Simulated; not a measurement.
# InAgTe2: equation of state with PBE

The system is InAgTe2.

```
Te In Ag
1.0
     4.56312    0.00000    0.00000
     0.00000    4.56312    0.00000
     0.00000    0.00000    6.53947
Te In Ag
2 1 1
Cartesian
  2.2816 0.0000 4.9485
  0.0000 2.2816 1.5910
  2.2816 2.2816 3.2697
  0.0000 0.0000 0.0000
```

The cell comes from a database or a generator and needn't be the stable form of this composition.

```json
{
 "Program": "unnamed code",
 "Task": "equation of state",
 "Functional": "PBE",
 "Potentials or basis": "built-in PAW",
 "Cutoff": "420 eV",
 "Density cutoff": "1680 eV",
 "k mesh": "6 × 6 × 4",
 "Occupations": "fermi-dirac, width 0.05 eV",
 "Spin": "no spin polarisation"
}
```

```json
{
 "Equilibrium volume": "35.09 Å³/atom",
 "Bulk modulus at fixed shape and positions": "37 GPa",
 "Pressure derivative of the bulk modulus": "4.9"
}
```

Energy against volume, from the lowest point:
| volume (Å³/atom) | energy (meV/atom) |
| --- | --- |
| 31.999 | 37.62 |
| 32.680 | 21.81 |
| 33.361 | 10.61 |
| 34.041 | 3.54 |
| 34.722 | 0.14 |
| 35.403 | 0.00 |
| 36.084 | 2.77 |

All runs of the series together: 26 s on 2 threads of INTEL(R) XEON(R) PLATINUM 8581C CPU @ 2.30GHz (Emerald Rapids), on a shared host.

Caveat: the cell was scaled at fixed shape and fractional positions, which overstates the stiffness of a crystal with free parameters, most of all of layers and chains. The run has no spin-orbit coupling, so splittings on Te are missing.
